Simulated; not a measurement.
MnV₂O₆: which magnetic order is lowest?

```yaml
crystal:
  lattice:
    - [9.28900, -3.53500, 0.00000]
    - [4.64450, 1.76750, 0.00000]
    - [-2.60335, 0.00000, 6.24185]
  atoms:
    - { symbol: Mn, position: [0.00000, 0.00000, 0.00000] }
    - { symbol: V, position: [0.40470, 0.80940, 0.35240] }
    - { symbol: V, position: [0.09530, 0.19060, 0.64760] }
    - { symbol: O, position: [0.32850, 0.65700, 0.11590] }
    - { symbol: O, position: [0.17150, 0.34300, 0.88410] }
    - { symbol: O, position: [0.48280, 0.96560, 0.28840] }
    - { symbol: O, position: [0.01720, 0.03440, 0.71160] }
    - { symbol: O, position: [0.34695, 0.69390, 0.56400] }
    - { symbol: O, position: [0.15305, 0.30610, 0.43600] }
    - { symbol: Mn, position: [0.50000, 0.00000, 0.00000] }
    - { symbol: V, position: [0.90470, 0.80940, 0.35240] }
    - { symbol: V, position: [0.59530, 0.19060, 0.64760] }
    - { symbol: O, position: [0.82850, 0.65700, 0.11590] }
    - { symbol: O, position: [0.67150, 0.34300, 0.88410] }
    - { symbol: O, position: [0.98280, 0.96560, 0.28840] }
    - { symbol: O, position: [0.51720, 0.03440, 0.71160] }
    - { symbol: O, position: [0.84695, 0.69390, 0.56400] }
    - { symbol: O, position: [0.65305, 0.30610, 0.43600] }
```

Computed with plane-wave PAW DFT: PBE with U_eff = 4.0 eV on Mn d, U_eff = 3.1 eV on V d (all-electron-ortho-atomic projectors), 420 eV cutoff, 4×7×4 Γ-centred mesh, fermi-dirac occupations of width 0.050 eV. The atoms are fixed and numbered as listed; spin is collinear, without spin-orbit coupling.

Different starts of the self-consistent cycle ended in different solutions. Their moments in μB:

```json
{"state": "A", "Mn1": "0.00", "Mn10": "0.00", "other atoms together": "0.00", "size of the net moment a cell": "0.00"}
{"state": "B", "Mn1": "4.13", "Mn10": "4.13", "other atoms together": "0.28", "size of the net moment a cell": "10.00"}
{"state": "C", "Mn1": "4.13", "Mn10": "-4.13", "other atoms together": "0.00", "size of the net moment a cell": "0.00"}
```

Site moments are taken in small spheres that don't touch (radius about 0.4 of the atom's shortest bond), so those of the magnetic atoms read low, and they needn't add up to the net moment. State A was run without spin polarisation.

Question: Which state has the lowest energy at zero smearing, and how far up are the others?

Answer: State B (parallel moments) is lowest; C (antiparallel, compensated) lies 1.3 meV above it, A (without moments) lies 493 meV above it, all counted an atom of the cell.

Question: Compare the parallel order B with the antiparallel order C.

Answer: Between B and C the moments keep their size (4.13 against 4.13 μB in the mean), so the difference mostly measures the exchange between the flipped sites: the parallel order gains 12 meV for each Mn atom. The nearest flipped pair stands 3.54 Å apart. Flipped pairs are linked through O; the widest Mn–O–Mn angle among the nearer links is 105°, at 3.54 Å between the metal atoms.

Question: What does magnetism gain here?

Answer: 493 meV an atom of the cell, or 4433 meV for each Mn atom, against state A, which has none. A run without spin would miss this and give wrong energies and forces. That state isn't the paramagnet, which keeps its moments, so this is no ordering energy, and a U raises it further by its penalty on part-filled orbitals.

Of 4 runs begun from atoms with typed moments, each in a different pattern, 1 ended in state B: one start isn't enough to call a state the ground state.

The cell is that of a Crystallography Open Database entry, unchanged but doubled along one cell vector so that moments can oppose.

Caveats: only orders that fit this cell and collinear spins were tried, so the true order may need a larger cell or canted moments; atoms and cell are not relaxed, and each state would relax in its own way; the U is a value in common use, not computed for this crystal; the k mesh is coarse, so differences of a few meV are uncertain where a state is a metal; at this level the entry's cell stands at +6 GPa (positive in compression); one start a pattern, so a lower state of the same pattern may exist; the atoms stand off equilibrium, with forces up to 0.6 eV/Å.
